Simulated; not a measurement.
# LaF3: the cell at several levels of theory

An exercise on one series of results from a longer session: the logs are not shown, and one member is left open.

Code: an electronic-structure code. PAW datasets, plane waves, zero pressure. No spin polarisation and no zero-point or thermal motion.

### Starting point

Space group P6_3/mmc (No. 194), hexagonal; a = 4.150 Å, c = 7.326 Å in the conventional setting, 13.66 Å³ an atom. Around La lie 11 F at 2.40–2.70 Å; around F lie 4 La at 2.42–2.70 Å and 7 F at 2.49–2.70 Å; around F lie 3 La at 2.40 Å and 6 F at 2.70 Å.

Structure file:

```
CELL_PARAMETERS angstrom
4.14986 0.00000 0.00000
-2.07493 3.59388 0.00000
0.00000 0.00000 7.32650
ATOMIC_POSITIONS crystal
La 0.66667 0.33333 0.75000
La 0.33333 0.66667 0.25000
F 0.33333 0.66667 0.92003
F 0.66667 0.33333 0.42003
F 0.00000 0.00000 0.25000
F 0.00000 0.00000 0.75000
F 0.33333 0.66667 0.57997
F 0.66667 0.33333 0.07997
```

Set-up of the first run:

File input.yaml:

```yaml
crystal:
  lattice:
    - [4.1498559923, 0.0, 0.0]
    - [-2.0749279962, 3.5938807114, 0.0]
    - [0.0, 0.0, 7.32649511]
  atoms:
    - { symbol: La, position: [0.66666667, 0.33333333, 0.75] }
    - { symbol: La, position: [0.33333333, 0.66666667, 0.25] }
    - { symbol: F, position: [0.33333333, 0.66666667, 0.92002846] }
    - { symbol: F, position: [0.66666667, 0.33333333, 0.42002846] }
    - { symbol: F, position: [0.0, 0.0, 0.25] }
    - { symbol: F, position: [0.0, 0.0, 0.75] }
    - { symbol: F, position: [0.33333333, 0.66666667, 0.57997154] }
    - { symbol: F, position: [0.66666667, 0.33333333, 0.07997154] }
kpoints:
  mp_grid: { grid: [6, 6, 4] }
hamiltonian:
  xc: pbe
scf:
  occupations: { method: fermi_dirac, width: 0.02 }
relax:
  f_tol: 0.005
  cell: {}
output:
  write_density: true
  write_potential: true
  elf: true
  volumetric_format: npy
```

The run is started by

```sh
$ dft run input.yaml --threads 2 --pin off --max-ram 20275MiB --backend cpu --events-out ev --progress --plain --runs-dir out
```

Among the steps run: Relaxation with PBE; Relaxing with r2SCAN; PBEsol: cell and atoms; LDA: cell and atoms.

One of the session's tables, all rows but one given; the rest of the session is left out.

| level | a (Å) | c (Å) | volume (Å³/atom) |
| --- | --- | --- | --- |
| PBE | 4.198 | 7.384 | 14.086 |
| r2SCAN | 4.159 | 7.341 | 13.744 |
| PBEsol | 4.129 | 7.287 | 13.451 |
| LDA | ? | ? | ? |

**Question.** Estimate the row for LDA.

As computed: a (Å): 4.077; c (Å): 7.207; volume (Å³/atom): 12.968. In the column «a (Å)» it is the lowest.

From the start to the first minimum the volume moved by +3.1 %. The volume runs from LDA (least) to PBE (most), a spread of 8.6 %, or 2.8 % in length if all axes shared it alike.

Wall-clock times with 8 atoms in the input: PBEsol relaxation, 14 s; PBE relaxation, 15 s; LDA relaxation, 18 s; r2SCAN relaxation, 24 s. They ran on 2 threads of AMD EPYC 7R13 (Zen 3). Each time covers all that its run computed. The hosts were shared with other jobs. The program was a development build.
